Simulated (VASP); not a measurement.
# GaAs: band structure with PBE

GaAs:

```xyz
4
Lattice="3.9936 0.0000 0.0000 -1.9968 3.4586 0.0000 0.0000 0.0000 6.5861" Properties=species:S:1:pos:R:3 pbc="T T T"
As    1.9968    1.1529    5.7564
As    0.0000    2.3057    2.4633
Ga    1.9968    1.1529    3.2929
Ga    0.0000    2.3057    6.5860
```

Measurements of this composition are mostly on another form, of space group No. 216.

```yaml
Program: VASP 6.6.1
Task: band structure
Functional: PBE
Potentials_or_basis: VASP PAW PBE potentials, release 64 (As_GW, Ga_d_GW)
Cutoff: 550 eV
k_mesh: 8 × 8 × 4
Occupations: fermi-dirac, width 0.05 eV
Spin: no spin polarisation
Further_INCAR_settings: ALGO = Fast; EDIFF = 1e-07; NBANDS = 26
```

- Pressure: 2.6 GPa
- Largest force: 0.015 eV/Å
- Band gap on the k mesh: 0.46 eV, direct
- Band gap along the path: 0.46 eV, direct

Forces on the atoms (eV/Å):
```
As   0.000  0.000 -0.015
As   0.000  0.000 -0.015
Ga   0.000  0.000  0.015
Ga   0.000  0.000  0.015
```

Stress tensor (GPa, compression positive):
```
2.60 0.00 0.00
0.00 2.60 0.00
0.00 0.00 2.49
```

Levels at the corners of the path, in eV from the valence-band top:
| point | band 14 | band 15 | band 16 | band 17 | band 18 | band 19 | band 20 | band 21 | band 22 | band 23 |
| --- | --- | --- | --- | --- | --- | --- | --- | --- | --- | --- |
| Γ | -1.25 | -1.25 | -0.18 | 0.00 | 0.00 | 0.46 | 0.70 | 3.48 | 3.48 | 3.85 |
| M | -5.84 | -4.11 | -2.72 | -2.42 | -1.22 | 1.32 | 2.29 | 3.79 | 4.55 | 5.53 |
| M | -5.84 | -4.11 | -2.72 | -2.42 | -1.22 | 1.32 | 2.29 | 3.79 | 4.55 | 5.53 |
| K | -6.29 | -4.53 | -3.07 | -3.07 | -2.83 | 2.22 | 4.71 | 4.71 | 6.29 | 6.29 |
| K | -6.29 | -4.53 | -3.07 | -3.07 | -2.83 | 2.22 | 4.71 | 4.71 | 6.29 | 6.29 |
| Γ | -1.25 | -1.25 | -0.18 | 0.00 | 0.00 | 0.46 | 0.70 | 3.48 | 3.48 | 3.85 |
| Γ | -1.25 | -1.25 | -0.18 | 0.00 | 0.00 | 0.46 | 0.70 | 3.48 | 3.48 | 3.85 |
| A | -4.27 | -0.71 | -0.71 | -0.71 | -0.71 | 1.43 | 1.43 | 4.29 | 4.29 | 4.29 |
| A | -4.27 | -0.71 | -0.71 | -0.71 | -0.71 | 1.43 | 1.43 | 4.29 | 4.29 | 4.29 |
| L | -6.73 | -2.21 | -2.21 | -2.09 | -2.09 | 1.28 | 1.28 | 2.91 | 2.91 | 6.81 |
| L | -6.73 | -2.21 | -2.21 | -2.09 | -2.09 | 1.28 | 1.28 | 2.91 | 2.91 | 6.81 |
| H | -6.73 | -3.85 | -3.85 | -1.75 | -1.75 | 2.04 | 2.04 | 4.73 | 4.73 | 6.20 |
| H | -6.73 | -3.85 | -3.85 | -1.75 | -1.75 | 2.04 | 2.04 | 4.73 | 4.73 | 6.20 |
| A | -4.27 | -0.71 | -0.71 | -0.71 | -0.71 | 1.43 | 1.43 | 4.29 | 4.29 | 4.29 |
| L | -6.73 | -2.21 | -2.21 | -2.09 | -2.09 | 1.28 | 1.28 | 2.91 | 2.91 | 6.81 |
| M | -5.84 | -4.11 | -2.72 | -2.42 | -1.22 | 1.32 | 2.29 | 3.79 | 4.55 | 5.53 |
| K | -6.29 | -4.53 | -3.07 | -3.07 | -2.83 | 2.22 | 4.71 | 4.71 | 6.29 | 6.29 |
| H | -6.73 | -3.85 | -3.85 | -1.75 | -1.75 | 2.04 | 2.04 | 4.73 | 4.73 | 6.20 |

Run time: 2.7 min on 1 thread of AMD EPYC 9R45 (Zen 5), with other jobs on the host, peak memory 0.26 GiB.

Expect the measured gap to be larger: semilocal functionals such as PBE lack the derivative discontinuity.
